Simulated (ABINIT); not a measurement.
The system is SiC (Moissanite 3C).

```
Si C
1.0
     0.00000    2.17900    2.17900
     2.17900    0.00000    2.17900
     2.17900    2.17900    0.00000
Si C
1 1
Direct
  0.00000 0.00000 0.00000
  0.75000 0.75000 0.75000
```

Base run:

- Program: ABINIT 10.8.3 (patched build)
- Functional: PBE0
- Potentials or basis: SG15 NC PBE v1.2
- Cutoff: 816 eV
- k mesh: 6 × 6 × 6
- Occupations: fermi-dirac, width 0.05 eV
- Spin: no spin polarisation

Its results: band gap on the k mesh 3.13 eV, indirect (least direct gap 6.59 eV).

Task: After a change of settings the same cell gave: band gap on the k mesh 4.93 eV, indirect (least direct gap 8.70 eV). Which change was it?
A. share of exact exchange from 0.25 to 0.35
B. share of exact exchange from 0.25 to 0.05
C. share of exact exchange from 0.25 to 0.15
D. share of exact exchange from 0.25 to 0.5

Result: D.

Caveats: exact exchange is summed on a coarse mesh, which widens gaps by tenths of an eV.

Timing: 5 timed runs behind this (PBE0 single point; inputs of 2 atoms) took 71 s to 5 min of wall time each (median 92 s), on 4 MPI ranks of Arm Neoverse V2. Launch command: `mpirun --bind-to none -np 4 abinit run.abi > log 2>&1`. The hosts were shared with other jobs, which can slow a run.
